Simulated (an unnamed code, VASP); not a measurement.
One calculation of Al2O3, two programs

File INCAR:

```
SYSTEM = Al2O3
ALGO = Normal ; EDIFF = 1E-7
EDIFFG = -0.01 ; ENCUT = 600
GGA = PE ; IBRION = 2
ISIF = 3 ; ISMEAR = -1
LASPH = .TRUE. ; LCHARG = .FALSE.
LREAL = .FALSE. ; LWAVE = .FALSE.
NELM = 80 ; NSW = 60
PREC = Accurate ; PSTRESS = 0
SIGMA = 0.05
```

KPOINTS

```
k-points
0
G
  8 8 3
  0 0 0
```

POSCAR

```
Al2O3
1.0
    2.8843249483      0.0000000000      0.0000000000
   -1.4421624742      2.4978986780      0.0000000000
    0.0000000000      0.0000000000      9.3367544600
Al O
2 3
Direct
    0.0000000000      0.0000000000      0.8500076700
    0.0000000000      0.0000000000      0.1499923300
    0.3333333333      0.6666666667      0.7776830800
    0.6666666667      0.3333333333      0.0000000000
    0.3333333333      0.6666666667      0.2223169200
```

The input input.yaml:

```yaml
crystal:
  lattice:
    - [2.8843249483, 0.0, 0.0]
    - [-1.4421624742, 2.497898678, 0.0]
    - [0.0, 0.0, 9.33675446]
  atoms:
    - { symbol: Al, position: [0.0, 0.0, 0.85000767] }
    - { symbol: Al, position: [0.0, 0.0, 0.14999233] }
    - { symbol: O, position: [0.3333333333, 0.6666666667, 0.77768308] }
    - { symbol: O, position: [0.6666666667, 0.3333333333, 0.0] }
    - { symbol: O, position: [0.3333333333, 0.6666666667, 0.22231692] }
hamiltonian:
  xc: pbe
  pseudopotentials: { kind: paw }
kpoints:
  mp_grid: { grid: [8, 8, 3] }
scf:
  occupations: { method: fermi_dirac, width: 0.05 }
output:
  forces: true
  stress: true
  eigenvalues: true
relax:
  f_tol: 0.01
  max_steps: 40
  cell: { stress_tol: 0.05 }
```

Measurements of this composition are mostly on another form, of space group No. 167.

Alike in both runs: task relaxation of cell and atoms; functional PBE; k mesh 8 × 8 × 3; occupations fermi-dirac, width 0.05 eV; no spin polarisation.

|  | VASP | unnamed code |
| --- | --- | --- |
| version | VASP 6.6.1 | unnamed code |
| potentials or method | VASP PAW PBE potentials, release 64 (Al, O) | unnamed-code PAW |
| plane-wave cutoff (eV) | 600 | 420 |
| valence electrons in the cell | 24 | 24 |

|  | VASP | unnamed code | unnamed code less VASP |
| --- | --- | --- | --- |
| gap on the k mesh at the Fermi level, each at its own relaxed structure (eV) | 4.63 | 4.79 | +0.163 |
| relaxed volume (Å³/atom) | 11.38 | 13.40 | +2.028 |
| relaxed cell length with the largest relative difference (Å) | 7.899 | 9.304 | +1.4051 |
| energy change over the relaxation (meV/atom) | -4 | 0 | +4.1 |

One of these differences is far larger than is usual between the two programs; its cause wasn't traced.

Caveats: the volume moved by over 15 % (VASP); an odd mesh through Γ misses points on the zone boundary, where band edges often lie (VASP); odd divisions of the mesh miss points on the zone boundary, where band edges often lie, so the gap on the mesh can be too wide (unnamed code); the plane-wave basis is chosen anew once the cell has moved, so the energies of steps on either side of that aren't comparable (unnamed code); the pressure holds a Pulay correction of +0.5 GPa for the finite cutoff (unnamed code). PBE gaps usually lie below the measured ones, often by a third to a half.

Cost of the runs:

|  | VASP | unnamed code |
| --- | --- | --- |
| wall time | not given | 7.6 s |
| run on | 1 core | 2 threads |
| processor | Intel Xeon Platinum 8259CL (Skylake/Cascade Lake) | Arm Neoverse V1 |
| launch command | `mpirun -np 1 vasp_std > vasp.out` | `dft run input.yaml --threads 2 --pin off --max-ram 5632MiB --backend cpu --events-out ev --progress --plain --runs-dir out` |

Each time is that of a single run on a shared host, so it is rough. The unnamed code's time covers its whole relaxation, of 5 steps. The unnamed code was a development build.
